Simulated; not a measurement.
Input deck for the program, then the block of the output on the nuclei.

The cell is a computed structure from the Materials Project (it need not be an observed phase).

```yaml
crystal:
  lattice:
    - [4.5271991023, 2.6137796204, 3.765757697]
    - [-4.5271991023, 2.6137796204, 3.765757697]
    - [0.0, -5.2275592408, 3.765757697]
  atoms:
    - { symbol: Na, position: [0.25, 0.25, 0.25] }
    - { symbol: Na, position: [0.75, 0.75, 0.75] }
    - { symbol: Na, position: [0.63368394, 0.25, 0.86631606] }
    - { symbol: Na, position: [0.86631606, 0.63368394, 0.25] }
    - { symbol: Na, position: [0.25, 0.86631606, 0.63368394] }
    - { symbol: Na, position: [0.13368394, 0.36631606, 0.75] }
    - { symbol: Na, position: [0.75, 0.13368394, 0.36631606] }
    - { symbol: Na, position: [0.36631606, 0.75, 0.13368394] }
    - { symbol: H, position: [0.54995607, 0.44398181, 0.24037742] }
    - { symbol: H, position: [0.24037742, 0.54995607, 0.44398181] }
    - { symbol: H, position: [0.44398181, 0.24037742, 0.54995607] }
    - { symbol: H, position: [0.04995607, 0.74037742, 0.94398181] }
    - { symbol: H, position: [0.94398181, 0.04995607, 0.74037742] }
    - { symbol: H, position: [0.74037742, 0.94398181, 0.04995607] }
    - { symbol: H, position: [0.45004393, 0.55601819, 0.75962258] }
    - { symbol: H, position: [0.75962258, 0.45004393, 0.55601819] }
    - { symbol: H, position: [0.55601819, 0.75962258, 0.45004393] }
    - { symbol: H, position: [0.95004393, 0.25962258, 0.05601819] }
    - { symbol: H, position: [0.05601819, 0.95004393, 0.25962258] }
    - { symbol: H, position: [0.25962258, 0.05601819, 0.95004393] }
    - { symbol: Ru, position: [0.5, 0.5, 0.5] }
    - { symbol: Ru, position: [0.0, 0.0, 0.0] }
kpoints:
  mp_grid: { grid: [5, 5, 5] }
scf:
  occupations: { method: fermi_dirac, width: 0.05 }
hamiltonian:
  xc: r2scan
  pseudopotentials: { kind: paw }
output:
  forces: true
  stress: true
  populations: true
  efg:
    quadrupole_moments_barn: { Na: 0.104, H: 0.00285783, Ru: 0.079 }
    contact_densities: true
```

```sh
dft run input.yaml --threads 1 --pin off --max-ram 2560MiB --backend cpu --events-out ev --progress --plain --runs-dir out
```

Of the output, the block on the nuclei alone is shown; the set-up, the SCF iterations, energies, forces and stress are cut. One atom of each set with nearly equal values is shown.

```
--- PAW observables at the nuclei: V_zz in 10²¹ V/m², potentials from the cell's mean, atoms counted from 1 ---
  atom   1  Na V_zz =    -3.606937   η = 0.0000   by run symmetry: allowed   C_q = -9.0704 MHz
            electrostatic potential = -976.603789 V   contact ρ = 5894.134428 e/Å³
  atom   3  Na V_zz =    -2.510622   η = 0.1550   by run symmetry: allowed   C_q = -6.3135 MHz
            electrostatic potential = -976.334722 V   contact ρ = 5893.446642 e/Å³
  atom   9  H  V_zz =    +0.818255   η = 0.0770   by run symmetry: allowed   C_q = +0.0565 MHz
            electrostatic potential = -39.641072 V   contact ρ = 2.763813 e/Å³
  atom  21  Ru V_zz =    +1.022160   η = 0.0000   by run symmetry: allowed   C_q = +1.9525 MHz
            electrostatic potential = -6785.475131 V   contact ρ = 718976.954691 e/Å³
```

Hardware: 1 thread of AMD EPYC 7R13 Processor (Zen 3) (x86_64; 16 cores open to the job, memory cap 2.5 GiB, no GPU), a shared host with a load of 0.4 a core. Wall time 41 s, CPU time 41 s, peak memory 1.2 GiB.

Without spin–orbit coupling (the program notes it for Ru) the gradients can shift by some per cent, and by up to a factor of two, as the program warns. With these PAW files V_zz is typically within 2 to 3 % of all-electron values, but misses above 10 % occur on Ru.
